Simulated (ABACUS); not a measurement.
CuO under changes of volume

One of the cells (11.053 Å³/atom); the others are scaled copies at fixed shape and fractional positions:

```
Cu O
1.0
     1.99097   -2.15355    0.00000
     1.99097    2.15355    0.00000
     0.00000    0.00000    5.15593
Cu O
2 2
Direct
  0.50000 0.00000 0.00000
  0.00000 0.50000 0.50000
  0.50000 0.50000 0.25000
  0.50000 0.50000 0.75000
```

Measurements of this composition are mostly on another form, of space group No. 15.

* Program: ABACUS 3.10.1
* Functional: PBEsol
* Potentials or basis: PseudoDojo NC SR 0.4.1 PBEsol standard
* Cutoff: 1252 eV
* Density cutoff: 5007 eV
* Basis: plane waves
* k mesh: 9 × 9 × 5
* Occupations: fermi-dirac, width 0.05 eV
* Spin: no spin polarisation

```tsv
volume (Å³/atom)	energy over the lowest point (meV/atom)	pressure (GPa)
10.390	?	?
10.611	0.00	0.2
10.832	2.15	-3.3
11.053	8.83	-6.4
11.274	19.51	-9.1
11.496	33.75	-11.5
11.717	51.15	-13.7
```

**Question.** What does the run at 10.390 Å³/atom give?

**Answer.** Energy over the lowest point 2.93 meV/atom; pressure 4.1 GPa.

Worked out: A Birch-Murnaghan fit of order 3 (a polynomial in V^(-2/3)) to the other rows has its minimum at 10.62 Å³/atom with B0 = V·E''(V) = 175 GPa and B' = 4.7 at fixed shape and positions, which overstates the stiffness. It gives 2.90 meV/atom at 10.390 Å³/atom, against the run's 2.93, and -dE/dV = 4.1 GPa, against 4.1.

Energies are extrapolated to zero smearing.

Caveats: the run has no spin polarisation.

Run times: 7 timed runs behind this (PBEsol equation of state; inputs of 4 atoms) took 36 to 43 s of wall time each (median 41 s), on 4 MPI ranks of Intel Xeon Platinum 8488C (Sapphire Rapids). Launch command: `OMP_NUM_THREADS=1 mpirun -np 4 abacus > log`. The hosts were shared, so the times are rough.
